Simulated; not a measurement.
# TaS2: stress in a strained cell, part 2 of 2

Aim: deform TaS2 (equal xx and yy strain of +3 %) and compute stress, forces and field gradients with LAPW, PAW and all-electron datasets made for the crystal.

DFT PBEsol; a database cell (COD). «Crystal datasets» are all-electron PAW datasets made for this crystal. Earlier steps stand in the parts before.

### Step 5. Datasets made for this crystal

Contents of input.yaml:

```yaml
crystal:
  lattice:
    - [3.4134208081, 0.0, 0.0]
    - [-1.7067104041, 2.9561091336, 0.0]
    - [0.0, 0.0, 12.097]
  atoms:
    - { symbol: Ta, position: [0.0, 0.0, 0.25] }
    - { symbol: Ta, position: [0.0, 0.0, 0.75] }
    - { symbol: S, position: [0.3333333333, 0.6666666667, 0.1212] }
    - { symbol: S, position: [0.6666666667, 0.3333333333, 0.6212] }
    - { symbol: S, position: [0.3333333333, 0.6666666667, 0.3788] }
    - { symbol: S, position: [0.6666666667, 0.3333333333, 0.8788] }
kpoints:
  mp_grid: { grid: [7, 7, 2] }
scf:
  occupations: { method: fermi_dirac, width: 0.01 }
hamiltonian:
  xc: pbesol
  pseudopotentials: { kind: all_electron, datasets: crystal }
output:
  forces: true
  stress: true
  eigenvalues: true
  efg: { contact_densities: true }
```

On the command line:

```
> dft run input.yaml --threads 2 --pin off --max-ram 8192MiB --backend cpu --events-out ev --progress --plain --runs-dir out
```

What it wrote:

```text
hamiltonian.pseudopotentials.datasets: crystal makes datasets for this crystal and solves the spheres of its atoms anew in each pass: cutoff 400.0 eV, the density's 1600.0 eV; for an error of 0.50 meV an atom under PBE, 3.0 meV for the cell; an energy difference from a run of another recipe may be off by several times the error for the cell, under r2SCAN by more, where some 0.1 meV an atom stays at smaller errors; S in spheres of 1.132 Å, 6 of its electrons in bands; Ta in spheres of 1.376 Å, 27 of its electrons in bands
band count auto-derived: 51 (N_el = 78.0; filled up to band 39; 47 by the electrons, moments and atoms)
Ta: output.efg is read without spin–orbit coupling, which moves field gradients at and beside such atoms by some per cent and up to a factor of two; PAW files take it under magnetization.noncollinear and magnetization.spin_orbit
Engine: dft
Pseudopotentials: kind: all_electron
Pseudopotential: Ta, paw, valence charge 27, recommended cutoff 400 eV (normal), Koelling and Harmon's equation, gaussian nucleus
Pseudopotential: S, paw, valence charge 6, recommended cutoff 400 eV (normal), Koelling and Harmon's equation, gaussian nucleus
Functional definition: PBEsol
  exchange = pbesol_x
  correlation = pbesol_c
Crystal: 6 atoms, lattice volume = 122.064 Å³
Basis set: ecut = 400 eV, 2271 PW (Γ), exchange–correlation on 48×48×160 points (8 copies of the dense FFT grid, shifted against one another)
Bands: 51, of which v1, the nominal top of the filled ones, is band 39 counted from 1 (38 counted from 0)
Symmetry: 24 space group operations
Space group: P63/mmc (ITA 194), of the structure as read, at distance tolerance 5.0e-5 Å
k-points: 16 of 98
Non-local potential: Ta, projectors of the file, l = 0: 2, l = 1: 2, l = 2: 1, l = 3: 2
Non-local potential: S, projectors of the file, l = 0: 1, l = 1: 1, l = 2: 2
PAW form: soft (Blöchl's): semilocal exchange-correlation on the pseudo side does not see the compensation charge
PAW one-centre angular grid: Ta, 590 points (default); XC on its mesh's 1823 points in the sphere
PAW one-centre angular grid: S, 110 points (default); XC on its mesh's 1925 points in the sphere
Initial density: superposition of atomic densities (neutral atoms: chi_scale 0, normalization atom)
Initial wavefunctions: pseudopotential atomic-orbital guess
Functional: x = pbesol(κ = 0.804, μ = 0.12345679012345678), c = pbesol(β = 0.046)
iter 1 solved again at ethr=1.69e-2 eV; its pass at ethr=1.00e-1 eV (dr2=1.32e1 eV) is discarded
SCF iter   1: F=—  HF=-892278.512451 eV  |F-HF|=—  |Δ(HF+E_count)|=         —  Δρ=7.40e-2  dr2=1.26e1  ethr=1.69e-2  ⟨swp⟩=2.5  Hψ=4088  notcnv=0
preconditioner: auto → LDOS  [insulator: Δε(μ)=0.072 eV  Ē_g=15.675 eV  σ=0.010 eV  W_gap=0.69  n_scr=38 (ndim 8)  ℏωp=26.5 eV  f_vac=0.019  D(μ)=3.03/eV (n_scr^D=8)  ε∞_Penn≈3.9  β→1.0]
SCF iter   2: F=—  HF=-892276.039280 eV  |F-HF|=—  |Δ(HF+E_count)|=    2.47e0  Δρ=5.03e-2  dr2=3.25e0  ethr=1.61e-2  ⟨swp⟩=3.7  Hψ=2123  notcnv=0
SCF iter   3: F=—  HF=-892275.334962 eV  |F-HF|=—  |Δ(HF+E_count)|=   7.04e-1  Δρ=1.46e-2  dr2=4.59e-1  ethr=4.17e-3  ⟨swp⟩=3.1  Hψ=2095  notcnv=0  defer=2
iter 4 solved again at ethr=5.72e-5 eV; its pass at ethr=5.88e-4 eV (dr2=4.46e-2 eV) is discarded
SCF iter   4: F=—  HF=-892275.291653 eV  |F-HF|=—  |Δ(HF+E_count)|=   4.33e-2  Δρ=4.66e-3  dr2=4.38e-2  ethr=5.72e-5  ⟨swp⟩=2.6  Hψ=3724  notcnv=0  defer=7
SCF iter   5: F=—  HF=-892275.296493 eV  |F-HF|=—  |Δ(HF+E_count)|=   4.84e-3  Δρ=2.80e-3  dr2=8.52e-3  ethr=5.61e-5  ⟨swp⟩=4.2  Hψ=2462  notcnv=0  defer=4
SCF iter   6: F=—  HF=-892275.257772 eV  |F-HF|=—  |Δ(HF+E_count)|=   3.87e-2  Δρ=1.25e-3  dr2=1.45e-3  ethr=1.09e-5  ⟨swp⟩=3.4  Hψ=2145  notcnv=0  defer=6
SCF iter   7: F=—  HF=-892275.250984 eV  |F-HF|=—  |Δ(HF+E_count)|=   6.79e-3  Δρ=2.91e-4  dr2=1.17e-4  ethr=1.86e-6  ⟨swp⟩=3.2  Hψ=2078  notcnv=0  defer=4
SCF iter   8: F=—  HF=-892275.256180 eV  |F-HF|=—  |Δ(HF+E_count)|=   5.20e-3  Δρ=1.08e-4  dr2=3.33e-6  ethr=1.50e-7  ⟨swp⟩=3.2  Hψ=2196  notcnv=0  defer=4
SCF iter   9: F=—  HF=-892275.256018 eV  |F-HF|=—  |Δ(HF+E_count)|=   1.62e-4  Δρ=2.36e-5  dr2=4.20e-7  ethr=4.27e-9  ⟨swp⟩=3.2  Hψ=1575  notcnv=0  defer=3
SCF iter  10: F=-892275.256018 eV  HF=-892275.256018 eV  |F-HF|=2.35e-8  |Δ(HF+E_count)|=   1.09e-7  Δρ=4.44e-6  dr2=2.14e-8  ethr=5.39e-10  ⟨swp⟩=3.2  Hψ=1562  notcnv=0  defer=3
SCF 1 converged in 10 iterations: F = -892275.256019 eV  dr2 = 2.14e-8
  Residual-converged pass: ⟨swp⟩=3.9  Hψ=1665  notcnv=0  max |occ|·‖R‖ = 6.6e-6 eV (tolerance 6.7e-6 eV)  dr2=2.11e-8  dr2_onsite=5.31e-8  max |Δocc| = 1.4e-9
SCF converged after 10 iterations
Free energy (F): -892275.256019 eV
Harris-Foulkes:  -892275.256019 eV  (|F-HF|=2.35e-8)
Internal energy: -892275.254654 eV  (E = F + TS)
E sigma→0 (E₀):  -892275.255336 eV
Entropy (-TS):   -0.001364 eV (-0.227 meV/atom)
Past the cutoff: the bands carry plane waves up to 1.75 times it, of which those up to 1.5 times it add -0.000456 eV an atom, each by itself; the spheres take 0.000355 eV an atom off the energy for waves past 1.75 times it
By the cutoff:   a pressure is off by up to 0.007 GPa (1.2 times the spheres' own share and the shells' term, over an atom's volume, and 0.004 GPa: a bound that held against runs at twice the plane waves)
Past the cutoffs: a stress includes 0.0008 GPa for waves and charges beyond them, in addition to the slope of what the spheres take
In the spheres:  the bands' charges fall short by 8.3e-7 e at most (sound up to 1e-3)
Fermi energy:    11.205628 eV
--- Per-component energies (eV) ---
  The terms above E_closure are by the made datasets' own strengths, without shells solved beside the bands.
--- Forces (eV/Å), atoms counted from 1 ---
  atom   1  Ta    -0.00000000     0.00000000     0.00000000
  atom   2  Ta     0.00000000     0.00000000    -0.00000000
  atom   3  S      0.00000000    -0.00000000     0.61038245
  atom   4  S      0.00000000     0.00000000     0.61038245
  atom   5  S     -0.00000000    -0.00000000    -0.61038245
  atom   6  S     -0.00000000     0.00000000    -0.61038245
  max |Σ_I F_I| component: 1.04e-17 eV/Å
--- Stress (GPa, compression-positive) ---
       -9.981517      -0.000000       0.000000
       -0.000000      -9.981517      -0.000000
        0.000000      -0.000000      -4.846519
  P = ⅓ Tr σ = -8.2699 GPa (-82.699 kbar)
--- PAW observables at the nuclei: V_zz in 10²¹ V/m², potentials from the cell's mean, atoms counted from 1 ---
  atom   1  Ta V_zz =   -15.359350   η = 0.0000   by run symmetry: allowed
            electrostatic potential = -14484.183536 V   contact ρ = 8140161.421949 e/Å³
  atom   2  Ta V_zz =   -15.359350   η = 0.0000   by run symmetry: allowed
            electrostatic potential = -14484.183536 V   contact ρ = 8140161.421949 e/Å³
  atom   3  S  V_zz =    -4.085481   η = 0.0000   by run symmetry: allowed
            electrostatic potential = -1634.909264 V   contact ρ = 19720.684016 e/Å³
  atom   4  S  V_zz =    -4.085481   η = 0.0000   by run symmetry: allowed
            electrostatic potential = -1634.909264 V   contact ρ = 19720.684016 e/Å³
  atom   5  S  V_zz =    -4.085481   η = 0.0000   by run symmetry: allowed
            electrostatic potential = -1634.909264 V   contact ρ = 19720.684016 e/Å³
  atom   6  S  V_zz =    -4.085481   η = 0.0000   by run symmetry: allowed
            electrostatic potential = -1634.909264 V   contact ρ = 19720.684016 e/Å³
--- Band table (eV; the first three rows and the last of 16) ---
  k-point 0: bands = ["-56.8782", "-56.8782", "-23.3591", "-23.3590", "-23.2823", "-23.2823", "-23.2823", "-23.2823", "-8.7690", "-8.7689", "-8.7448", "-8.7448", "-8.7387", "-8.7387", "-8.7383", "-8.7383", "-8.7383", "-8.7383", "-8.7287", "-8.7287", "-8.7287", "-8.7287", "-2.7269", "-2.4541", "-1.3392", "-0.8491", "5.2415", "6.4482", "8.6897", "8.6897", "8.7345", "8.7345", "8.8383", "9.7804", "9.7804", "9.8205", "9.8205", "11.1692", "11.9909", "12.8325", "14.1353", "14.1353", "14.3213", "14.3213", "14.3563", "14.3563"]
  k-point 1: bands = ["-56.8782", "-56.8782", "-23.3591", "-23.3591", "-23.2823", "-23.2823", "-23.2823", "-23.2823", "-8.7689", "-8.7689", "-8.7448", "-8.7448", "-8.7387", "-8.7387", "-8.7383", "-8.7383", "-8.7383", "-8.7383", "-8.7287", "-8.7287", "-8.7287", "-8.7287", "-2.6095", "-2.6095", "-1.0795", "-1.0795", "5.7449", "5.7449", "8.7116", "8.7116", "8.7116", "8.7116", "9.8011", "9.8011", "9.8011", "9.8011", "9.9041", "9.9041", "12.6084", "12.6084", "14.1898", "14.1898", "14.1898", "14.1898", "14.4372", "14.4372"]
  k-point 2: bands = ["-56.8764", "-56.8764", "-23.3510", "-23.3509", "-23.3267", "-23.3267", "-23.2926", "-23.2926", "-8.7661", "-8.7661", "-8.7475", "-8.7475", "-8.7399", "-8.7399", "-8.7371", "-8.7371", "-8.7364", "-8.7364", "-8.7301", "-8.7301", "-8.7290", "-8.7290", "-2.4745", "-2.2078", "-1.2426", "-0.7944", "5.5581", "6.7368", "7.9465", "8.0284", "8.3676", "8.8981", "8.9683", "9.1804", "9.3762", "9.4735", "9.8032", "11.0244", "11.7658", "12.1378", "13.9707", "14.1139", "14.1778", "14.3546", "14.4064", "14.6377"]
  k-point 15: bands = ["-56.8678", "-56.8678", "-23.4707", "-23.4707", "-23.4054", "-23.4054", "-23.3119", "-23.3119", "-8.7603", "-8.7603", "-8.7526", "-8.7526", "-8.7401", "-8.7401", "-8.7346", "-8.7346", "-8.7337", "-8.7337", "-8.7326", "-8.7326", "-8.7303", "-8.7303", "-0.9270", "-0.9270", "-0.5692", "-0.5692", "6.3775", "6.3775", "6.5227", "6.5227", "7.5659", "7.5659", "7.9411", "7.9411", "8.4978", "8.4978", "9.6618", "9.6618", "11.5962", "11.5962", "13.6428", "13.6428", "15.0086", "15.0086", "15.7813", "15.7813"]
```

It took 16 s on 2 threads of Arm Neoverse V1, shared host; peak memory 0.88 GiB.

Read from it: pressure -8.27 GPa; no gap; largest force 0.610 eV/Å; Vzz Ta1 -15.36 (η = 0.00), S3 -4.09 (η = 0.00) (10²¹ V/m²).

### Step 6. Stress and forces compared

Stress (GPa, compression positive):

| method | xx | yy | zz | yz | xz | xy |
| --- | --- | --- | --- | --- | --- | --- |
| LAPW | -9.98 | -9.98 | -4.85 | 0.00 | 0.00 | 0.00 |
| PAW | -10.05 | -10.05 | -4.90 | 0.00 | 0.00 | 0.00 |
| crystal datasets | -9.98 | -9.98 | -4.85 | 0.00 | 0.00 | 0.00 |

Forces (eV/Å):

| atom | LAPW x | LAPW y | LAPW z | PAW x | PAW y | PAW z | crystal datasets x | crystal datasets y | crystal datasets z |
| --- | --- | --- | --- | --- | --- | --- | --- | --- | --- |
| Ta1 | 0.000 | 0.000 | 0.000 | 0.000 | 0.000 | 0.000 | 0.000 | 0.000 | 0.000 |
| Ta2 | 0.000 | 0.000 | 0.000 | 0.000 | 0.000 | 0.000 | 0.000 | 0.000 | 0.000 |
| S3 | 0.000 | 0.000 | 0.611 | 0.000 | 0.000 | 0.616 | 0.000 | 0.000 | 0.610 |
| S4 | 0.000 | 0.000 | 0.611 | 0.000 | 0.000 | 0.616 | 0.000 | 0.000 | 0.610 |
| S5 | 0.000 | 0.000 | -0.611 | 0.000 | 0.000 | -0.616 | 0.000 | 0.000 | -0.610 |
| S6 | 0.000 | 0.000 | -0.611 | 0.000 | 0.000 | -0.616 | 0.000 | 0.000 | -0.610 |

| method | pressure (GPa) | largest force (eV/Å) | Vzz Ta1 (10²¹ V/m²) | Vzz S3 (10²¹ V/m²) | SCF cycles, all passes |
| --- | --- | --- | --- | --- | --- |
| LAPW | -8.27 | 0.611 | – | – | 9 |
| PAW | -8.33 | 0.616 | -15.85 | -4.10 | 8 |
| crystal datasets | -8.27 | 0.610 | -15.36 | -4.09 | 10 |

### Step 7. Outcome

The summary covers parts 1 to 2.

| quantity | value |
| --- | --- |
| pressure | LAPW -8.27, PAW -8.33, crystal datasets -8.27 GPa |
| largest shear or deviatoric stress (LAPW) | 3.42 GPa |

The largest part of the stress beyond the pressure is 3.42 GPa in size, in the zz component; the atoms are carried along and not relaxed. No run of the undeformed cell stands beside it, so the pressure holds what the given cell had before the change. PAW: stress within 0.07 GPa of LAPW, forces within 5 meV/Å. Crystal datasets: stress within 0.01 GPa of LAPW, forces within 1 meV/Å. Spin-orbit coupling is left out, though the cell holds Ta; in elements this heavy it can shift bands and gaps by tenths of an eV.
